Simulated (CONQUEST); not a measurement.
Crystal: HgSe.

```xyz
4
Lattice="4.2978 0.0000 0.0000 0.0000 4.2978 0.0000 0.0000 0.0000 6.0780" Properties=species:S:1:pos:R:3 pbc="T T T"
Hg    0.0406    0.0291    6.0690
Hg    2.1895    2.1780    3.0300
Se    0.0222    2.1911    1.4870
Se    2.1711    0.0422    4.5260
```

The cell isn't the ideal one: atoms moved at random, drawn with an rms of 0.05 Å.

Base run:

| Item | Value |
| --- | --- |
| Program | CONQUEST 1.3 |
| Functional | PBE |
| Potentials or basis | PseudoDojo NC PBE, DZP, grid cutoff 120 Ha |
| k mesh | 6 × 6 × 5 |
| Occupations | fermi-dirac, width 0.05 eV |
| Spin | no spin polarisation |

Its results: band gap on the k mesh none (metal or under the smearing width); pressure 5.9 GPa; largest force 0.177 eV/Å.

Task: The run is repeated on the same cell with these changes: potentials or basis from PseudoDojo NC PBE, DZP, grid cutoff 120 Ha to PseudoDojo NC PBE, DZ, grid cutoff 120 Ha. What comes out?

Result: Band gap on the k mesh none (metal or under the smearing width); pressure 7.8 GPa; largest force 0.196 eV/Å.

Caveats: the basis of atomic orbitals isn't converged, which shifts pressures, moduli and gaps; the atomic basis is small (some runs).

Run times: of two timed runs behind this (PBE single point), the shorter took 25 s of wall time and the longer 43 s, on one thread of Intel Xeon Platinum 8559C (Emerald Rapids). Launch command: `Conquest`. The hosts were shared, so the times are rough.
